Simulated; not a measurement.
Clean, relaxed (001) surface of WC, space group P-6m2 (No. 187) (top face towards +c; atoms held fixed, by place in the list: 1, 2, 3):

```
CELL_PARAMETERS angstrom
2.89841 0.00000 0.00000
-1.44921 2.51010 0.00000
0.00000 0.00000 24.06903
ATOMIC_POSITIONS crystal
C 0.66667 0.33333 0.35315
W 0.00000 0.00000 0.41189
C 0.66667 0.33333 0.47063
W 0.00000 0.00000 0.52913
C 0.66667 0.33333 0.58909
W 0.00000 0.00000 0.64524
```

Theory: DFT PBEsol, scalar-relativistic, plane waves, PAW. Settings: cutoff 420 eV, Γ-centred mesh 12×12×1 on the computed 6-atom cell, Gaussian smearing of 0.10 eV; no spin polarisation. The cell repeats along c with a dipole correction in the vacuum.

CO is adsorbed on the top face, one adsorbate per 7.3 Å², and relaxed from 3 starting sites (fractions of a and b). The adsorption energy is E(slab + adsorbate) − E(slab) − E(free adsorbate, spin-polarised where open-shell). Heights count from the highest slab atom after relaxation. Δφ is the top face's. Δp counts per cell along +c. Bonded neighbours lie within 1.25 times the sum of covalent radii (1.35 for H) and, on that scale, within 12 % of the closest. With the adsorbate the cell is lengthened along c to keep the vacuum.

```
                         start ends at E_ads (eV) height (Å) shortest contact  Δφ (eV)  Δp (e·Å) whole?
       top (W) at (0.00, 0.00) (0.00, 0.00), 1 bonded neighbour (W)       -2.01        2.05        C–W 2.05 Å    +1.43    -0.056     yes
hollow (W-W-W) at (0.33, 0.67) (0.33, 0.67), 3 bonded neighbours (W)       -1.61        1.62        C–W 2.33 Å    +2.00    -0.079     yes
  bridge (W-W) at (0.50, 0.00) (0.41, 0.82), 2 bonded neighbours (W)       -1.64        1.66        C–W 2.25 Å    +2.09    -0.083     yes
```

Among the sites tried, the lowest end comes from the top (W) at (0.00, 0.00) start; other sites may lie lower.

Each end is the local minimum or symmetric point that its start leads to. The slab is only 7.1 Å thick, so the energies aren't converged with thickness.

Wall times, where recorded: PBEsol cell relaxation (2 atoms), 13 s; PBEsol relaxation (5 runs, 2 to 8 atoms), 42 s to 5.7 min each. They ran on one thread of various AMD EPYC and Intel Xeon processors (where recorded). Launch command of the longest: `dft run input.yaml --threads 1 --pin off --max-ram 2560MiB --backend cpu --events-out ev --progress --plain --runs-dir out`. The times give a sense of scale, and aren't a controlled comparison. Some hosts were shared, and the program was a development build.
